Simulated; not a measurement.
**CdTe with a Cd vacancy — gradients around a point defect**

Defect: a Cd vacancy, cell charge -2, 53 atoms; a supercell of CdTe (zinc blende type, F-43m) built from a structure deposited in the COD, with the ions relaxed around the defect (PBE).

Space group F-43m (No. 216); a = 19.2300 Å.

| site | Wyckoff | site symmetry | x | y | z |
| --- | --- | --- | --- | --- | --- |
| Cd1 | 48h | ..m | 0.1612 | 0.9935 | 0.1612 |
| Cd4 | 16e | .3m | 0.3324 | 0.8324 | 0.1676 |
| Cd8 | 16e | .3m | 0.6660 | 0.6660 | 0.3340 |
| Cd14 | 24f | 2.mm | 0.5000 | 0.6686 | 0.5000 |
| Te27 | 16e | .3m | 0.0704 | 0.9296 | 0.0704 |
| Te28 | 24g | 2.mm | 0.2500 | 0.9186 | 0.2500 |
| Te32 | 48h | ..m | 0.5836 | 0.7521 | 0.4164 |
| Te40 | 16e | .3m | 0.4166 | 0.5834 | 0.4166 |
| Te53 | 4c | -43m | 0.7500 | 0.2500 | 0.7500 |

One atom of each set is listed; the run and its k-mesh use a cell of 53 atoms with edges of 13.60, 13.60, 13.60 Å.

The vacancy sits at fractional position (0.0000, 0.0000, 0.0000).

All values are calculated (DFT, PBE, plane waves and PAW, scalar-relativistic, 420 eV cutoff, Γ-centred 2×2×2 k-points, Fermi–Dirac smearing 0.01 eV, cell charge -2), not measured.

V_zz is the principal component of the electric field gradient with the largest magnitude, and η = (V_xx − V_yy)/V_zz.

Task: List the sites by distance from the defect with their parameters.

Result: The run is not spin-polarised.

| site | atoms alike | distance (Å) | to the next image (Å) | V_zz (10²¹ V/m²) | η |
| --- | --- | --- | --- | --- | --- |
| Te27 | 4 | 2.34 | 11.76 | -8.56 | 0.00 |
| Cd1 | 12 | 4.39 | 9.21 | -5.46 | 0.01 |
| Te32 | 12 | 5.28 | 9.50 | 3.15 | 0.89 |
| Cd14 | 6 | 6.37 | 10.15 | 1.14 | 0.84 |
| Te28 | 6 | 6.98 | 6.98 | -3.09 | 0.94 |
| Cd8 | 4 | 7.85 | 7.85 | 0.74 | 0.00 |
| Cd4 | 4 | 7.85 | 7.85 | 0.89 | 0.00 |
| Te40 | 4 | 8.33 | 8.33 | -0.23 | 0.00 |
| Te53 | 1 | 8.33 | 8.33 | 0.00 | – |

In the pure host every site is cubic and has no gradient, so all of these come from the defect and its images.

The defect repeats with the cell of 53 atoms, so it feels its images. Te28, Cd8, Cd4, Te40 and Te53 lie about as near to a second image as to the first, so V_zz and η there (zeros too) aren't those beside a lone defect. A uniform background compensates the cell's charge. Without spin–orbit coupling the gradients at and beside Te can be off by some per cent, at some sites by more. With a gap of 0.9 eV on this mesh, small gradients can still move by 0.1 × 10²¹ V/m² or more as the k-mesh gets denser. Where η is near 1 the sign of V_zz means little.

The relaxation (4 steps) took 6.3 min of wall time (24 min of CPU time) and 6 GiB at its peak, on 4 threads of Arm Neoverse V1 (aarch64; 8 cores open to the job, memory cap 10.0 GiB, no GPU), a shared host with a load of 0.2 a core.
